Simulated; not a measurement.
Crystal: KNiF3.

```
Ni K F
1.0
     4.00000    0.00000    0.00000
     0.00000    4.00000    0.00000
     0.00000    0.00000    4.00000
Ni K F
1 1 3
Direct
  0.50000 0.50000 0.50000
  0.00000 0.00000 0.00000
  0.50000 0.00000 0.50000
  0.00000 0.50000 0.50000
  0.50000 0.50000 0.00000
```

Base run:

* Program: an electronic-structure code
* Functional: r2SCAN
* Potentials or basis: built-in PAW
* Cutoff: 500 eV
* Density cutoff: 2000 eV
* k mesh: 7 × 7 × 7
* Occupations: fermi-dirac, width 0.05 eV
* Spin: collinear spin, ferromagnetic start
* Starting moments: [1.0, 0.0, 0.0, 0.0, 0.0] μB

Its results: band gap on the k mesh 2.58 eV, indirect (least direct gap 2.86 eV); pressure 0.6 GPa; net moment 2.00 μB per cell; site moments Ni +1.74; K -0.00; F +0.07 μB.

The run is repeated on the same cell with these changes: functional from r2SCAN to LDA; cutoff from 500 eV to 420 eV; density cutoff from 2000 eV to 1680 eV. What comes out?

Band gap on the k mesh none (metal or under the smearing width); pressure -5.6 GPa; net moment 1.91 μB per cell; site moments Ni +1.58; K -0.00; F +0.09 μB.

r2SCAN gives the wider gap, since meta-GGAs in the generalised Kohn-Sham scheme recover part of the derivative discontinuity.

Caveats: a cell with one magnetic atom can't hold antiferromagnetic order, which such compounds often take; the PAW data sets come from PBE, with cores solved anew for the run's functional, which leaves a small shift of forces and pressure; the magnetic or orbital state may not be the lowest (some runs); the k mesh misses the band edges, so the gap on the mesh is wider than the one along the path (some runs); semilocal functionals often make such compounds metallic where correlation or magnetic order opens a gap, which also shifts bond lengths (some runs).

Not every run made on this cell is shown here.

Wall time of the runs with 5 atoms in the input: r2SCAN band structure, 22 s on 2 threads of Intel Xeon at 2.7 GHz; LDA band structure, 38 s on one thread of Intel Xeon at 2.3 GHz. Launch command of the longer: `dft run input.yaml --threads 1 --pin off --max-ram 3584MiB --backend cpu --events-out ev --progress --plain --runs-dir out`. Each time covers all that its run computed. The hosts were shared, and the program was a development build.
